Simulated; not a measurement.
Runs of the program on LaBi. The structure is cubic, space group Fm-3m (No. 225). The conventional cell has a = 6.565 Å, b = 6.565 Å, c = 6.565 Å, α = 90.00°, β = 90.00°, γ = 90.00°. Around Bi (site symmetry m-3m) lie 6 La at 3.28 Å. Around La (site symmetry m-3m) lie 6 Bi at 3.28 Å.

| task | potentials or basis | spin | cell | cutoff (eV) | pressure (GPa) | relaxed volume (Å³/atom) |
| --- | --- | --- | --- | --- | --- | --- |
| band structure | all-electron LAPW, scalar-relativistic | off | as given | 163 | -1.4 | - |
| relaxation of cell and atoms | all-electron LAPW, scalar-relativistic | off | relaxed | - | 0.0 | 34.43 |
| relaxation of cell and atoms | all-electron LAPW, relativistic spinors | SOC, no magnetisation | relaxed | - | 0.0 | (a) |
| band structure | all-electron LAPW, relativistic spinors | SOC, no magnetisation | as given | 164 | -1.8 | - |

Alike in all rows: level LDA; k mesh 5 × 5 × 5; smearing fermi-dirac 0.05 eV; basis error allowed 0.001 eV/atom.

**Question.** Fill in the values left out.

**Answer.** (a) 34.17.

Caveats: the k mesh is thin for a metal, which can move the energy by tens of meV per atom.

Wall-clock times with 2 atoms in the input: LDA band structure, 6.2 s; LDA cell relaxation, 9.2 s; LDA band structure with spin-orbit coupling, 48 s; LDA cell relaxation with spin-orbit coupling, 93 s. They ran on 2 threads of Arm Neoverse V1. The times give a sense of scale, and aren't a controlled comparison. The hosts were shared with other jobs. The program was a development build.
